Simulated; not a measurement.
# InRh (Pm-3m) under several functionals

Plane-wave DFT with scalar-relativistic PAW potentials. The same structure was relaxed (cell and atoms, symmetry kept) in separate runs at each level. No spin polarisation.

```tsv
level	cutoff (eV)	k mesh	V (Å³/atom)	a (Å)	B0 (GPa)
LDA	420	14×14×14	15.785	3.161	–
r2SCAN	500	14×14×14	16.449	3.204	171
PBE	420	14×14×14	16.959	3.237	–
```

Where does PBE+D3(BJ) (420 eV, k mesh 14×14×14) fall?

V (Å³/atom) 16.395, a (Å) 3.201. Its volume is between those of LDA and r2SCAN. The usual order of volumes, LDA < PBE, holds here (15.785, 16.959 Å³/atom). As a rule LDA overbinds; PBE's gradient term for exchange weakens bonds. Adding D3 to PBE changes the volume by -3.3 %; the term is attractive, so it pulls cells in. In metals the pairwise form ignores screening by the conduction electrons and often pulls in too far. r2SCAN lies 3.0 % under PBE in volume.

Cost: 8 of the runs behind this (inputs of 2 atoms) took 19 to 86 s of wall time each (median 24 s), on one thread of Arm Neoverse V2 or Intel Xeon at 2.5 GHz (Skylake/Cascade Lake). The hosts were shared, so the times are rough. The program was a development build.
